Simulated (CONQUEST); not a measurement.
A run of CONQUEST 1.3 is set up as follows.

Conquest_input

```
IO.Title Al
IO.Coordinates coords.dat
IO.FractionalAtomicCoords T
IO.Iprint 2
IO.Iprint_init 1
General.NumberOfSpecies 1
General.PseudopotentialType hamann
AtomMove.TypeOfRun static
AtomMove.FullStress T
Grid.GridCutoff 120
DM.SolutionMethod diagon
Diag.MPMesh T
Diag.GammaCentred T
Diag.MPMeshX 9
Diag.MPMeshY 9
Diag.MPMeshZ 7
Diag.kT 0.00183747
minE.SCTolerance 1e-6
SC.MaxIters 100
IO.AtomChargeOutput T
%block ChemicalSpeciesLabel
1 26.980 Al
%endblock
```

The input coords.dat:

```
    5.4112434039     0.0000000000     0.0000000000
    0.0000000000     5.4112434039     0.0000000000
    0.0000000000     0.0000000000     7.6526538115
2
  0.0000000000   0.0000000000   0.0000000000 1 T T T
  0.5000000000   0.5000000000   0.5000000000 1 T T T
```

Potentials or basis: PseudoDojo NC PBE, SZP, grid cutoff 120 Ha.

The run is started by

```bash
$ Conquest
```

Question: Estimate the pressure.

Answer: 6.7 GPa.

Question: Estimate the band gap on the k mesh.

Answer: None (metal or under the smearing width).

Caveat: the atomic basis is small; the basis of atomic orbitals isn't converged, which shifts pressures, moduli and gaps; the run breaks the cell's symmetry a little.

The PBE single point behind this took 21 s of wall time on one thread of Intel Xeon Platinum 8488C (Sapphire Rapids). The host was shared with other jobs, which can slow a run.
